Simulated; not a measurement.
One atom moved over a plane in Li$_{2}$ZrN$_{2}$

Computed with DFT PBE, scalar-relativistic, plane waves, PAW. Settings: plane waves to 420 eV, k-mesh 9×9×6 (Γ-centred), Gaussian smearing 0.05 eV. No spin polarisation. Energies are free energies at this smearing, counted from the undisturbed cell; pressure is positive in compression.

The starting cell (as given, not relaxed at this level; it stands at 1.6 GPa, and it needn't be the usual structure):

```xyz
5
Lattice="3.2783 0.0000 0.0000 -1.6392 2.8391 0.0000 0.0000 0.0000 5.4338" Properties=species:S:1:pos:R:3 pbc="T T T"
Li    1.6392    0.9464    2.0843
Li    0.0000    1.8927    3.3495
Zr    0.0000    0.0000    0.0000
N     1.6392    0.9464    4.2215
N     0.0000    1.8927    1.2123
```

Atom 1 (Li) is moved by p along (1.000, 0.000, 0.000) and q along (0.000, 1.000, 0.000) (Å), all else fixed. Points are written (p, q).

Energy above the undisturbed cell in eV/cell (a dash: not computed):

```
 p \ q  -0.600  -0.300  0.000  0.300  0.600
-0.600    1.26    0.74      ?   1.75      ?
 0.000    1.32       –   0.00      –   0.61
 0.600    1.26    0.74      ?   1.75      ?
```

Task: Fill in the withheld energies.

Result: (-0.600, 0.000): 0.94; (-0.600, 0.600): 2.87; (0.600, 0.000): 0.94; (0.600, 0.600): 2.87.

Cost: 8 of the runs behind this (PBE single point; inputs of 5 atoms) took 2.9 to 19 s of wall time each (median 18 s), on one thread (processor not recorded). The program was a development build.
